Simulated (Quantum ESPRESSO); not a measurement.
# ZrPbO3 under changes of volume

One of the cells (14.912 Å³/atom); the others are scaled copies at fixed shape and fractional positions:

```xyz
5
Lattice="4.2089 0.0000 0.0000 0.0000 4.2089 0.0000 0.0000 0.0000 4.2089" Properties=species:S:1:pos:R:3 pbc="T T T"
Pb    2.1045    2.1045    2.1045
Zr    0.0000    0.0000    0.0000
O     0.0000    2.1045    0.0000
O     0.0000    0.0000    2.1045
O     2.1045    0.0000    0.0000
```

The cell is a database's computed one.

* Program: Quantum ESPRESSO 7.5
* Functional: PBEsol
* Potentials or basis: GBRV 1.5 PBEsol
* Cutoff: 612 eV
* Density cutoff: 4898 eV
* k mesh: 6 × 6 × 6
* Occupations: fermi-dirac, width 0.05 eV
* Spin: no spin polarisation

```tsv
volume (Å³/atom)	energy over the lowest point (meV/atom)	pressure (GPa)	gap on the mesh (eV)
14.018	?	?	?
14.316	0.00	-1.4	2.32
14.614	5.46	-4.6	2.26
14.912	16.61	-7.5	2.20
15.211	32.80	-10.1	2.14
15.509	53.55	-12.4	2.09
15.807	78.33	-14.4	2.04
```

What does the run at 14.018 Å³/atom give?

Energy over the lowest point 0.90 meV/atom; pressure 2.2 GPa; gap on the mesh 2.37 eV.

Worked out: A Birch-Murnaghan fit of order 3 (a polynomial in V^(-2/3)) to the other rows has its minimum at 14.20 Å³/atom, just outside them, with B0 = V·E''(V) = 168 GPa and B' = 4.2. It gives 0.81 meV/atom at 14.018 Å³/atom, against the run's 0.90, and -dE/dV = 2.3 GPa, against 2.2. A straight line through the other rows of the gap, of slope -2.84 eV per unit of ln V, extrapolates to 2.38 eV, against the run's 2.37.

Energies are extrapolated to zero smearing.

Caveats: spin-orbit coupling is left out, which as a rule narrows the gap of such compounds by several tenths of an eV.

A mesh can miss the band edges.

Cost: 7 timed runs behind this (PBEsol single point; inputs of 5 atoms) took 25 to 37 s of wall time each (median 30 s), on 2 MPI ranks of Intel Xeon Platinum 8259CL (Skylake/Cascade Lake). Launch command: `OMP_NUM_THREADS=1 mpirun -n 2 pw.x -nk 2 -in pw.in > pw.out`. The hosts were shared, so the times are rough.
